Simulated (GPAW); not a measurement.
Runs of GPAW 26.7.0 on Zr. Symmetry: P6_3/mmc, No. 194, hexagonal system. The conventional cell has a = 3.232 Å, b = 3.232 Å, c = 5.147 Å, α = 90.00°, β = 90.00°, γ = 120.00°. Zr (site symmetry -6m2) is surrounded by 12 Zr at 3.18 to 3.23 Å. 

| task | level | potentials or basis | spin | cell | k mesh | cutoff (eV) | smearing | optimizer | fmax | max steps | convergence | kernel | gap on the mesh (eV) | pressure (GPa) | relaxed volume (Å³/atom) |
| --- | --- | --- | --- | --- | --- | --- | --- | --- | --- | --- | --- | --- | --- | --- | --- |
| relaxation of cell and atoms | revPBE | the program's PAW data sets (release 1.2.1) made for this functional, pw | off | relaxed | 9 × 9 × 5 | 600 | fermi-dirac 0.05 eV | LBFGS | 0.02 eV/Å | 60 | density=1e-05 forces=0.0001 | - | none | 0.0 | (a) |
| eps q | PBE | JTH PAW 2.0, PBE, pw | off | as given | 8 × 8 × 4 | 450 | fermi-dirac 0.05 eV | - | - | - | - | RPA | none | - | - |
| relaxation of cell and atoms | PBEsol | PAW data sets generated in the run's folder for this functional, pw | off | relaxed | 9 × 9 × 5 | 600 | fermi-dirac 0.05 eV | BFGS | 0.01 eV/Å | 60 | density=1e-05 forces=0.0001 | - | none | 0.0 | 22.41 |
| single point | PBE | GPAW PAW data sets (gpaw-data 1.2.1), pw | off | as given | 9 × 9 × 5 | 600 | gaussian 0.027 eV | - | - | - | - | - | none | 0.2 | - |

**Question.** Fill in the values left out.

**Answer.** (a) 23.73.

Caveats: the real-space grid changes only in steps as the cell moves (some runs); the program truncates these outside data sets (some runs); response on these states lacks terms of the Hamiltonian (some runs).

A k mesh can miss the band edges, and the runs leave out spin-orbit coupling on Zr.

A gap of «none» marks a metal or a gap under the smearing width.

Not every run made on this cell is shown here.

Run times: 4 timed runs behind this (inputs of 2 atoms) needed 21 s to 7.7 min of wall time each, on one thread of Arm Neoverse V1 or Arm Neoverse V2. Among them: PBE single point, 21 s; revPBE cell relaxation, 2 min; PBEsol cell relaxation, 2.6 min. Each time covers all that its run computed. The hosts were shared with other jobs, which can slow a run.
